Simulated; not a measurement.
## LiSnF$_{3}$ as an electrode: from total energies to capacity

The calculation used DFT r2SCAN, scalar-relativistic, plane waves, PAW.

Plane waves to 500 eV, a k mesh through Γ of 4×4×4 on the computed 8-atom cell and Gaussian smearing (0.02 eV); no spin polarisation for the host; each changed cell takes a mesh and smearing chosen by its own gap and starts from the host's moments or customary ones, or runs without spin. Cells and atoms are relaxed to the nearest stationary point that keeps the symmetry of their start (forces under 0.02 to 0.04 eV/Å, stress under 0.1 to 0.2 GPa); energies are at zero smearing, without zero-point or thermal terms.

Relaxed SnF₃, the empty host:

Space group Fm-3m (No. 225). a = 8.705 Å, b = 8.705 Å, c = 8.705 Å, α = 90.00°, β = 90.00°, γ = 90.00°
```json
{"atom": "Sn", "site": "4a", "symmetry": "m-3m", "x": "0.0000", "y": "0.0000", "z": "0.0000"}
{"atom": "Sn", "site": "4b", "symmetry": "m-3m", "x": "0.5000", "y": "0.0000", "z": "0.0000"}
{"atom": "F", "site": "24e", "symmetry": "4m.m", "x": "0.2727", "y": "0.0000", "z": "0.0000"}
```

With Li put in and relaxed:

```cif
data_structure
_symmetry_space_group_name_H-M 'Pm-3m'
_symmetry_Int_Tables_number 221
_cell_length_a 4.6250
_cell_length_b 4.6250
_cell_length_c 4.6250
_cell_angle_alpha 90.000
_cell_angle_beta 90.000
_cell_angle_gamma 90.000
_cell_volume 98.93
loop_
_atom_site_label
_atom_site_type_symbol
_atom_site_symmetry_multiplicity
_atom_site_Wyckoff_symbol
_atom_site_fract_x
_atom_site_fract_y
_atom_site_fract_z
_atom_site_occupancy
Sn1 Sn 1 a 0.00000 0.00000 0.00000 1
F1 F 3 d 0.50000 0.00000 0.00000 1
Li1 Li 1 b 0.50000 0.50000 0.50000 1
```

The cell Li2Sn2F6 (197.9 Å³, 365.3 g/mol) and the cell Sn2F6 (164.9 Å³) differ by 2 Li. Moving those ions from the filled cell into Li metal costs E(emptied) + 2 E(Li) − E(filled) = 0.787 eV.

Task: Work out the mean voltage, the capacity and the energy density of the active material.

Result: Each Li carries 1 electron, so V = 0.787 eV / (2 × 1 e) = 0.39 V against Li/Li⁺; entropy and pV terms between solids usually shift this by less than 0.1 V. With F/3.6 = 26,801 mAh/mol the capacity per mass of the filled compound is 26,801 × 2 / 365.3 = 147 mAh/g, and per volume 26,801 × 2 / (0.6022 × 197.86) = 450 mAh/cm³. Times the voltage: 58 Wh/kg and 177 Wh/L against Li metal; that mass already holds the cycled Li, while the volume of the plated metal, any excess of it and all inactive parts aren't counted. The cell shrinks by 16.7 % on emptying. These are ideal figures for a topotactic reaction: kinetics, other orderings and break-up into other phases aren't tested.

Cost: 3 runs of about 2.4 core-minutes in all, on Arm Neoverse V1 (shared hosts).